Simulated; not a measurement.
VClO: band structure with revPBE

VClO:

```
V Cl O
1.0
     3.30000    0.00000    0.00000
     0.00000    3.78000    0.00000
     0.00000    0.00000    7.91000
V Cl O
2 2 2
Direct
  0.50000 0.00000 0.88520
  0.00000 0.50000 0.11480
  0.00000 0.00000 0.67210
  0.50000 0.50000 0.32790
  0.00000 0.00000 0.04580
  0.50000 0.50000 0.95420
```

```yaml
Program: an electronic-structure code
Task: band structure
Functional: revPBE
Potentials_or_basis: built-in PAW
Cutoff: "420 eV (not typed: the program's choice for these potentials)"
k_mesh: 6 × 5 × 3
Occupations: fermi-dirac, width 0.05 eV
Spin: collinear spin, ferromagnetic start
Starting_moments: "[2.0, 2.0, 0.0, 0.0, 0.0, 0.0] μB"
Path: "[[\"G\", \"X\", \"S\", \"Y\", \"G\", \"Z\", \"U\", \"R\", \"T\", \"Z\"], [\"Y\", \"T\"], [\"U\", \"X\"], [\"S\", \"R\"]]"
Points_for_each_segment_of_the_path: 14
```

```yaml
Pressure: 4.3 GPa
Largest_force: 0.344 eV/Å
Band_gap_on_the_k_mesh: none (metal or under the smearing width)
Net_moment: 4.00 μB per cell
Absolute_moment: 4.21 μB per cell
Site_moments: V +1.52; Cl -0.01; O -0.02 μB
```

Forces on the atoms (eV/Å):
```
V    0.000  0.000  0.012
V    0.000  0.000 -0.012
Cl   0.000  0.000 -0.082
Cl   0.000  0.000  0.082
O    0.000  0.000  0.344
O    0.000  0.000 -0.344
```

Stress tensor (GPa, compression positive):
```
5.48 0.00 0.00
0.00 3.41 0.00
0.00 0.00 4.05
```

Levels at the corners of the path, in eV from the Fermi level:
Spin up:
| point | band 26 | band 27 | band 28 | band 29 | band 30 | band 31 |
| --- | --- | --- | --- | --- | --- | --- |
| Γ | -0.88 | -0.61 | -0.33 | 0.71 | 1.07 | 1.70 |
| X | -0.33 | -0.25 | -0.25 | 0.42 | 0.42 | 1.79 |
| S | -0.34 | -0.31 | -0.31 | 0.31 | 0.31 | 2.19 |
| Y | -0.96 | 0.03 | 0.03 | 0.33 | 0.33 | 2.46 |
| Γ | -0.88 | -0.61 | -0.33 | 0.71 | 1.07 | 1.70 |
| Z | -0.88 | -0.58 | -0.33 | 0.64 | 1.14 | 1.65 |
| U | -0.34 | -0.27 | -0.27 | 0.43 | 0.43 | 1.70 |
| R | -0.36 | -0.29 | -0.29 | 0.26 | 0.26 | 2.17 |
| T | -0.98 | 0.03 | 0.03 | 0.28 | 0.28 | 2.36 |
| Z | -0.88 | -0.58 | -0.33 | 0.64 | 1.14 | 1.65 |
| Y | -0.96 | 0.03 | 0.03 | 0.33 | 0.33 | 2.46 |
| T | -0.98 | 0.03 | 0.03 | 0.28 | 0.28 | 2.36 |
| U | -0.34 | -0.27 | -0.27 | 0.43 | 0.43 | 1.70 |
| X | -0.33 | -0.25 | -0.25 | 0.42 | 0.42 | 1.79 |
| S | -0.34 | -0.31 | -0.31 | 0.31 | 0.31 | 2.19 |
| R | -0.36 | -0.29 | -0.29 | 0.26 | 0.26 | 2.17 |
Spin down:
```
point  band 21  band 22  band 23  band 24  band 25  band 26  band 27  band 28
    Γ    -3.50    -3.23    -3.15    -2.84     1.10     1.41     1.61     2.12
    X    -3.91    -3.91    -2.98    -2.98     1.69     1.69     1.99     1.99
    S    -4.12    -4.12    -3.68    -3.68     1.25     1.25     2.11     2.11
    Y    -3.62    -3.62    -3.28    -3.28     1.25     1.25     1.95     1.95
    Γ    -3.50    -3.23    -3.15    -2.84     1.10     1.41     1.61     2.12
    Z    -3.46    -3.36    -3.22    -2.95     1.10     1.47     1.58     2.11
    U    -3.94    -3.94    -2.98    -2.98     1.70     1.70     1.98     1.98
    R    -4.17    -4.17    -3.58    -3.58     1.23     1.23     2.12     2.12
    T    -3.28    -3.28    -3.05    -3.05     1.24     1.24     1.90     1.90
    Z    -3.46    -3.36    -3.22    -2.95     1.10     1.47     1.58     2.11
    Y    -3.62    -3.62    -3.28    -3.28     1.25     1.25     1.95     1.95
    T    -3.28    -3.28    -3.05    -3.05     1.24     1.24     1.90     1.90
    U    -3.94    -3.94    -2.98    -2.98     1.70     1.70     1.98     1.98
    X    -3.91    -3.91    -2.98    -2.98     1.69     1.69     1.99     1.99
    S    -4.12    -4.12    -3.68    -3.68     1.25     1.25     2.11     2.11
    R    -4.17    -4.17    -3.58    -3.58     1.23     1.23     2.12     2.12
```

Wall time 29 s on 2 threads of Arm Neoverse V2 (shared host), peak memory 0.79 GiB.

Caveat: semilocal functionals often make such compounds metallic where correlation or magnetic order opens a gap, which also shifts bond lengths; the PAW data sets come from PBE, with cores solved anew for the run's functional, which leaves a small shift of forces and pressure. With open d or f shells a metallic result of revPBE can be an artefact of self-interaction; +U or a hybrid may open a gap.
